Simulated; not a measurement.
Gd as a substitutional atom in several crystals

Calculated with a plane-wave PAW code (scalar-relativistic, PAW set soft_2), not measured. Atoms are relaxed in small periodic supercells at the host's cell. Formation energies are those of the neutral defect, with atoms from and to the elements' standard states and no corrections; they are left out where an element with a U changes, an open 4f shell is known to end too high at times, atoms moved far or the cell holds a carrier in a band. Distances are those to the atoms of the nearest element, out to 1.25 times the shortest (mean and range); atoms of other elements can lie among them. They are left out where the atom moved off its site or the cell is too small to hold the shell. Moments under 0.05 μB aren't shown.

```csv
host,gap of the host (eV),method,host atoms,formation energy (eV),moment on the added atom (μB),"nearest element, host → defect (Å)",notes
"HfO2 (group 14), on Hf",4.0,PBEsol,24,–,6.62,7 O: 2.14 (2.04 to 2.23) → 2.25 (2.16 to 2.34),a d f
"SrMoO4 (group 88), on Sr",3.7,PBEsol+U (Gd 6 eV),24,–,6.92,8 O: 2.58 (2.56 to 2.59) → 2.46 (2.43 to 2.48),b c f
"ZrO2 (group 14), on Zr",3.6,PBE,24,–,6.68,7 O: 2.17 (2.06 to 2.30) → 2.29 (2.19 to 2.37),a d f
"ZrO2 (group 14), on Zr",3.6,PBEsol,24,–,6.63,7 O: 2.15 (2.05 to 2.25) → 2.26 (2.16 to 2.34),a d f
"ZnF2 (group 136), on Zn",3.5,PBE,24,–,6.51,–,d e f
"CaMoO4 (group 88), on Ca",3.4,PBEsol,24,–,6.79,8 O: 2.44 (2.42 to 2.45) → 2.39 (2.36 to 2.42),a d f
"SrO (group 225), on Sr",3.3,PBE,32,–,?,?,a d f
"BiClO (group 129), on Bi",2.5,PBEsol,24,-5.50,6.81,4 O: 2.31 → 2.34,a d
```

Notes: a, Gd without a U keeps its half-filled shell, but its 4f levels lie too near the Fermi level; b, atoms kept the symmetry of the start, so a distorted state could lie lower; c, bands were filled unevenly over the k points at some point of the run; d, one start alone; e, part of an electron has entered Gd's empty 4f levels, which lie too low without a U; f, the neutral cell holds a carrier in a band of the host.

Q: Fill in the withheld row.

A: moment on the added atom (μB): 6.77; nearest element, host → defect (Å): 6 O: 2.60 → 2.44 (2.43 to 2.45).

Caveats: open f or d shells may hold a state above the lowest; small cells.

Timing: 48 of the runs behind this took 0.83 s to 5.4 min of wall time each (median 25 s), on 8 threads of various AMD EPYC, Arm Neoverse and Intel Xeon processors. For example: PBE single point (3 runs, 24 to 32 atoms), 1.3 to 4.8 s each; PBE cell relaxation (3 runs, 2 to 12 atoms), 2 to 22 s each; PBEsol cell relaxation (5 runs, 6 to 12 atoms), 8.3 to 27 s each; PBEsol relaxation (8 runs, 24 atoms), 27 to 54 s each; PBEsol+U relaxation (2 runs, 24 atoms), 48 to 51 s each; PBEsol phonon run (5 runs), 28 s to 5.4 min each. The times give a sense of scale, and aren't a controlled comparison. The machines were shared, so the times are rough. The program was a development build.
